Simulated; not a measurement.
# RhPb: course of a relaxation

The calculation used DFT PBEsol, scalar-relativistic, plane waves, PAW. Run with 420 eV cutoff, 6×6×8 k-mesh, Gaussian smearing of 0.10 eV, no spin polarisation.

What was changed: relaxed at -2 GPa.

Spin–orbit coupling is left out, which can shift energies with elements as heavy as these.

Command:

```bash
dft run input.yaml --threads 1 --pin off --max-ram 2560MiB --backend cpu --events-out ev --progress --plain --runs-dir out
```

Input:

```yaml
crystal:
  lattice:
    - [5.6991478757, 0.0, 0.0]
    - [-2.8495739378, 4.9356068403, 0.0]
    - [0.0, 0.0, 4.4712481678]
  atoms:
    - { symbol: Rh, position: [0.5, 0.0, 0.0] }
    - { symbol: Rh, position: [0.5, 0.5, 0.0] }
    - { symbol: Rh, position: [0.0, 0.5, 0.0] }
    - { symbol: Pb, position: [0.3333333333, 0.6666666667, 0.5] }
    - { symbol: Pb, position: [0.6666666667, 0.3333333333, 0.5] }
    - { symbol: Pb, position: [0.0, 0.0, 0.0] }
basis:
  ecutwfc: 420
kpoints:
  mp_grid: { grid: [6, 6, 8] }
hamiltonian:
  xc: pbesol
scf:
  occupations: { method: gaussian, width: 0.1 }
output:
  forces: true
  stress: true
  eigenvalues: true
relax:
  adjacent_minimum: "off"
  f_tol: 0.008
  max_steps: 50
  cell: { stress_tol: 0.08, p_target: -2.0 }
```

F is the free energy. Steps run on the plane waves of an earlier cell, but the last one, and at times one on the way, on a freshly chosen basis, so a repeated geometry can differ a little in energy. The relaxation lowers the enthalpy F + PV at the target pressure, so F itself can rise.

Steps:

```
step F − F(1) (eV) largest force component (eV/Å) V (Å³/atom) P (GPa)
   1         0.0000                           0.000       20.962    -2.36
   2        -0.0122                           0.000       20.793    -1.40
   3        -0.0053                           0.000       20.898    -2.00
   4        -0.0052                           0.000       20.898    -2.00
```

Relaxed structure:

```
CELL_PARAMETERS angstrom
5.69301 0.00000 0.00000
-2.84651 4.93029 0.00000
0.00000 0.00000 4.46730
ATOMIC_POSITIONS crystal
Rh 0.50000 0.00000 0.00000
Rh 0.50000 0.50000 0.00000
Rh 0.00000 0.50000 0.00000
Pb 0.33333 0.66667 0.50000
Pb 0.66667 0.33333 0.50000
Pb 0.00000 0.00000 0.00000
```

The structure is hexagonal, space group P6/mmm (No. 191). The conventional cell has a = 5.693 Å, b = 5.693 Å, c = 4.467 Å, α = 90.00°, β = 90.00°, γ = 120.00°. Rh (site symmetry mmm) is surrounded by 6 Pb at 2.77 to 2.85 Å and 4 Rh at 2.85 Å. Around Pb (site symmetry -6m2) lie 6 Rh at 2.77 Å. Around Pb (site symmetry 6/mmm) lie 6 Rh at 2.85 Å.

The run converged. The run took 52 s on 1 thread of Arm Neoverse V2 (shared host), peak memory 0.49 GiB.